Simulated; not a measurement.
**CsCa₂Ta₃O₁₀: gradients before and after relaxing the atoms**

Start: a COD entry, atoms as given.

Space group P4/mmm (No. 123); a = 3.8659, c = 15.2538 Å.

```
site  Wyckoff  site symmetry       x       y       z
  Cs       1d          4/mmm  0.5000  0.5000  0.5000
  Ca       2h            4mm  0.5000  0.5000  0.1460
 Ta4       1a          4/mmm  0.0000  0.0000  0.0000
 Ta5       2g            4mm  0.0000  0.0000  0.2788
  O7       4i           2mm.  0.0000  0.5000  0.2550
 O11       2g            4mm  0.0000  0.0000  0.1250
 O13       2g            4mm  0.0000  0.0000  0.3910
 O15       2f           mmm.  0.0000  0.5000  0.0000
```

One atom of each set is listed.

All values are calculated (DFT, PBE, plane waves and PAW (field gradients read without the response of the frozen cores, which leaves them typically 4 to 6 % off), scalar-relativistic, 420 eV cutoff, Γ-centred 5×5×2 k-points, Fermi–Dirac smearing 0.02 eV), not measured.

The largest force at the start is 4.0 eV/Å. Relaxing the ions at fixed cell moves them by 0.116 Å at most (atom 14, O) and 0.055 Å rms. End positions:

Cs (0.5000, 0.5000, 0.5000)
Ca (0.5000, 0.5000, 0.1488)
Ta4 (0.0000, 0.0000, 0.0000)
Ta5 (0.0000, 0.0000, 0.2814)
O7 (0.0000, 0.5000, 0.2520)
O11 (0.0000, 0.0000, 0.1288)
O13 (0.0000, 0.0000, 0.3986)
O15 (0.0000, 0.5000, 0.0000)

```tsv
site	moved (Å)	first shell before	first shell after	V_zz before (10²¹ V/m²)	η before
Cs	0.000	8 O at 3.20 Å	8 O at 3.14 Å	0.67	0.00
Ca	0.042	12 O at 2.55–2.95 Å	12 O at 2.49–2.98 Å	0.79	0.00
Ta4	0.000	6 O at 1.91–1.93 Å	6 O at 1.93–1.96 Å	-16.33	0.00
Ta5	0.040	5 O at 1.71–1.97 Å	5 O at 1.79–1.98 Å	3.85	0.00
O7	0.046	2 Ta at 1.97 Å, angle 159°	2 Ta at 1.98 Å, angle 154°	-2.39	0.85
O11	0.058	2 Ta at 1.91–2.35 Å, angle 180°; also 4 Ca at 2.75 Å	2 Ta at 1.96–2.33 Å, angle 180°; also 4 Ca at 2.75 Å	-1.76	0.00
O13	0.116	1 Ta at 1.71 Å	1 Ta at 1.79 Å	-4.39	0.00
O15	0.000	2 Ta at 1.93 Å, angle 180°	2 Ta at 1.93 Å, angle 180°	1.14	0.56
```

Task: What are V_zz and η after the relaxation?

Result: 

```csv
site,V_zz after,η after,change of V_zz
Cs,3.99,0.00,+3.32
Ca,1.20,0.00,+0.41
Ta4,2.39,0.00,+18.72
Ta5,-0.23,0.00,-4.08
O7,2.89,0.98,–
O11,-0.26,0.00,+1.50
O13,-4.15,0.00,+0.24
O15,0.67,0.22,-0.47
```

The largest change of V_zz along a kept axis is on Ta4, from -16.33 to 2.39. Where |V_zz| stays above 0.1 and the axes keep their order, η moves most on O15, from 0.56 to 0.22. V_zz changes sign on Ta4 (same axis), Ta5 (same axis). On O7 the largest principal value lies along another axis in the second run, so the two V_zz can't be compared directly. Forces this large mark an entry whose positions are poorly determined or wrongly transcribed.

Without spin–orbit coupling the gradients at and beside Ta can be off by some per cent, at some sites by more. The database entry as given showed forces above 3 eV/Å or a pressure above 30 GPa, though relaxing it moves no atom far.
After: At this cell the PBE pressure is 7 GPa, so with PBE the cell would grow if it were relaxed.

Of two timed runs behind this (inputs of 16 atoms), the shorter took 15 s of wall time and the longer 38 s, on one thread of Intel Xeon 6975P-C (Granite Rapids). Launch command: `dft run input.yaml --threads 1 --pin off --max-ram 3072MiB --backend cpu --events-out ev --progress --plain --runs-dir out`. The hosts were shared, and the program was a development build.
